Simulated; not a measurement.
The system is FeI2.

```xyz
3
Lattice="4.0400 0.0000 0.0000 -2.0200 3.4987 0.0000 0.0000 0.0000 6.7500" Properties=species:S:1:pos:R:3 pbc="T T T"
I     2.0200    1.1662    5.0625
I     0.0000    2.3325    1.6875
Fe    0.0000    0.0000    0.0000
```

```yaml
Program: an electronic-structure code
Task: relaxation of cell and atoms
Functional: BLYP
Dispersion: D4
Potentials_or_basis: built-in PAW
Cutoff: "420 eV (not typed: the program's choice for these potentials)"
k_mesh: 8 × 8 × 4
Occupations: fermi-dirac, width 0.05 eV
Spin: collinear spin, ferromagnetic start
Starting_moments: "[0.0, 0.0, 3.0] μB"
```

At the start: volume 31.80 Å³/atom.

Problem. Where does the relaxation end?

Solution. It ends after 7 steps and the volume is 30.52 Å³/atom (-4.0 %); space group P-3m1 (No. 164, to 0.05 Å); moment 4.00 μB per cell.

The path:
```tsv
step	energy change (eV)	largest force (eV/Å)	volume (Å³)
1	0.0000	0.3725	95.41
2	-0.0021	0.4224	94.40
3	-0.0332	0.0189	91.90
4	-0.0335	0.0035	91.60
5	-0.0328	0.0035	91.60
6	-0.0328	0.0013	91.56
7	-0.0328	0.0013	91.56
```

Final structure:
```cif
data_structure
_symmetry_space_group_name_H-M 'P 1'
_symmetry_Int_Tables_number 1
_cell_length_a 4.0019
_cell_length_b 4.0019
_cell_length_c 6.6014
_cell_angle_alpha 90.000
_cell_angle_beta 90.000
_cell_angle_gamma 120.000
_cell_volume 91.56
loop_
_atom_site_label
_atom_site_type_symbol
_atom_site_fract_x
_atom_site_fract_y
_atom_site_fract_z
_atom_site_occupancy
I1 I 0.66667 0.33333 0.75316 1
I2 I 0.33333 0.66667 0.24684 1
Fe1 Fe 0.00000 0.00000 0.00000 1
```

Caveat: the plane-wave basis is chosen anew once the cell has moved, so the energies of steps on either side of that aren't comparable; the PAW data sets come from PBE, with cores solved anew for the run's functional, which leaves a small shift of forces and pressure.

The BLYP+D4 cell relaxation behind this (3 atoms in its input) needed 20 s of wall time on 2 threads of Intel Xeon 6975P-C (Granite Rapids), with a peak memory of 0.58 GiB. Command: `dft run input.yaml --threads 2 --pin off --max-ram 5632MiB --backend cpu --events-out ev --progress --plain --runs-dir out`. The host was shared, and the program was a development build.
